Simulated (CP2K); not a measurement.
An input for CP2K 2026.2 (KCeS2):

Contents of kces2_scf.inp:

```
&GLOBAL
  PROJECT kces2_scf
  RUN_TYPE ENERGY_FORCE
  PRINT_LEVEL LOW
&END GLOBAL
&FORCE_EVAL
  METHOD QS
  STRESS_TENSOR ANALYTICAL
  &DFT
    BASIS_SET_FILE_NAME BASIS_MOLOPT_UCL
    BASIS_SET_FILE_NAME BASIS_MOLOPT_UZH
    POTENTIAL_FILE_NAME GTH_POTENTIALS
    UKS T
    MULTIPLICITY 4
    &MGRID
      CUTOFF 450
      REL_CUTOFF 60
      NGRIDS 4
    &END MGRID
    &QS
      METHOD GPW
      EPS_DEFAULT 1.0E-10
    &END QS
    &KPOINTS
      SCHEME MONKHORST-PACK 7 7 7
      GAMMA_CENTERED T
      SYMMETRY T
      SYMMETRY_BACKEND SPGLIB
    &END KPOINTS
    &SCF
      SCF_GUESS ATOMIC
      EPS_SCF 1.0E-6
      MAX_SCF 150
      ADDED_MOS 19 22
      CHOLESKY OFF
      EPS_EIGVAL 1.0E-7
      &DIAGONALIZATION ON
        ALGORITHM STANDARD
      &END DIAGONALIZATION
      &MIXING ON
        METHOD PULAY_MIXING
        ALPHA 0.4
        BETA 1.5
        NBUFFER 6
      &END MIXING
      &SMEAR ON
        METHOD FERMI_DIRAC
        ELECTRONIC_TEMPERATURE 580.23
      &END SMEAR
    &END SCF
    &XC
      &XC_FUNCTIONAL
        &PBE
          PARAMETRIZATION PBESOL
        &END PBE
      &END XC_FUNCTIONAL
    &END XC
    &PRINT
      &KPOINTS ON
      &END KPOINTS
      &MULLIKEN ON
      &END MULLIKEN
      &MO ON
        ENERGIES T
        OCCUPATION_NUMBERS T
        &EACH
          QS_SCF 0
        &END EACH
        ADD_LAST NUMERIC
      &END MO
      &E_DENSITY_CUBE ON
        STRIDE 1
      &END E_DENSITY_CUBE
      &V_HARTREE_CUBE ON
        STRIDE 1
      &END V_HARTREE_CUBE
      &ELF_CUBE ON
        STRIDE 1
      &END ELF_CUBE
    &END PRINT
  &END DFT
  &SUBSYS
    &CELL
      A 7.7225332314 0.0000000000 0.0000000000
      B 6.5608471841 4.0734265352 0.0000000000
      C 6.5608471841 1.8710647084 3.6182759146
      PERIODIC XYZ
    &END CELL
    &COORD
      SCALED
      Ce  0.0000000000 0.0000000000 0.0000000000
      K   0.5000000000 0.5000000000 0.5000000000
      S   0.7361180800 0.7361180800 0.7361180800
      S   0.2638819200 0.2638819200 0.2638819200
    &END COORD
    &KIND Ce
      BASIS_SET DZVP-MOLOPT-SR-GTH-q12
      POTENTIAL GTH-PBE-q12
      MAGNETIZATION 2.5
    &END KIND
    &KIND K
      BASIS_SET DZVP-MOLOPT-PBE-GTH-q9
      POTENTIAL GTH-PBE-q9
      POTENTIAL_FILE_NAME POTENTIAL_UZH
    &END KIND
    &KIND S
      BASIS_SET DZVP-MOLOPT-PBE-GTH-q6
      POTENTIAL GTH-PBE-q6
      POTENTIAL_FILE_NAME POTENTIAL_UZH
    &END KIND
    &PRINT
      &ATOMIC_COORDINATES ON
      &END ATOMIC_COORDINATES
      &CELL ON
      &END CELL
    &END PRINT
  &END SUBSYS
  &PRINT
    &FORCES ON
    &END FORCES
    &STRESS_TENSOR ON
    &END STRESS_TENSOR
  &END PRINT
&END FORCE_EVAL
```

Potentials or basis: GTH_POTENTIALS Ce GTH-PBE-q12; POTENTIAL_UZH K GTH-PBE-q9, S GTH-PBE-q6; DZVP-MOLOPT-SR-GTH, DZVP-MOLOPT-PBE-GTH basis.

Command:

```console
$ OMP_NUM_THREADS=1 mpirun -n 4 cp2k.psmp -i kces2_scf.inp -o kces2_scf.out
```

Task: How does this run end?

Result: The run stopped without a result. It printed:

kces2_scf.out:

```text

 CP2K| version string:                                       CP2K version 2026.2
 CP2K| Input file name                                             kces2_scf.inp

 GLOBAL| Force Environment number                                              1
 GLOBAL| Basis set file name                                    BASIS_MOLOPT_UCL
 GLOBAL| Potential file name                                      GTH_POTENTIALS
 GLOBAL| MM Potential file name                                     MM_POTENTIAL
 GLOBAL| Coordinate file name                                      __STD_INPUT__
 GLOBAL| Method name                                                        CP2K
[... 36 lines left out ...]
 *******************************************************************************
 *   ___                                                                       *
 *  /   \                                                                      *
 * [ABORT]                                                                     *
 *  \___/        Magnetization value cannot be imposed for this atom type      *
 *    |                                                                        *
 *  O/|                                                                        *
 * /| |                                                                        *
 * / \                                                    qs_kind_types.F:3524 *
 *******************************************************************************

 ===== Routine Calling Stack =====

            1 CP2K
```

A run of the PBEsol single point behind this (4 atoms in its input) lasted 0.8 s of wall time on 4 MPI ranks of Arm Neoverse V1. The host was shared, so the time is rough.
